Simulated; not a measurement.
**CrB2: equation of state with r2SCAN**

The system is CrB2.

```
Cr B
1.0
     2.97000    0.00000    0.00000
    -1.48500    2.57210    0.00000
     0.00000    0.00000    3.07000
Cr B
1 2
Direct
  0.00000 0.00000 0.00000
  0.66667 0.33333 0.50000
  0.33333 0.66667 0.50000
```

```yaml
Program: an electronic-structure code
Task: equation of state
Functional: r2SCAN
Potentials_or_basis: all-electron LAPW, scalar-relativistic
Basis_error_allowed: 0.002 eV/atom
k_mesh: 10 × 10 × 9
Occupations: fermi-dirac, width 0.05 eV
Spin: collinear spin, ferromagnetic start
Starting_moments: "[3.0, 0.0, 0.0] μB"
```

```yaml
Equilibrium_volume: 7.86 Å³/atom
Bulk_modulus_at_fixed_shape_and_positions: 243 GPa
Pressure_derivative_of_the_bulk_modulus: "3.2 (rough: it moves with the points fitted)"
```

Energy against volume, from the lowest point:
```csv
volume (Å³/atom),energy (meV/atom)
7.348,27.62
7.505,12.77
7.661,3.82
7.817,0.00
7.974,1.00
8.130,6.44
8.286,16.02
```

All runs of the series together: 73 s on 4 threads of Intel(R) Xeon(R) Platinum 8375C CPU @ 2.90GHz (Ice Lake), with other jobs on the host.

Caveat: the cell was scaled at fixed shape and fractional positions, which overstates the stiffness of a crystal with free parameters, most of all of layers and chains.
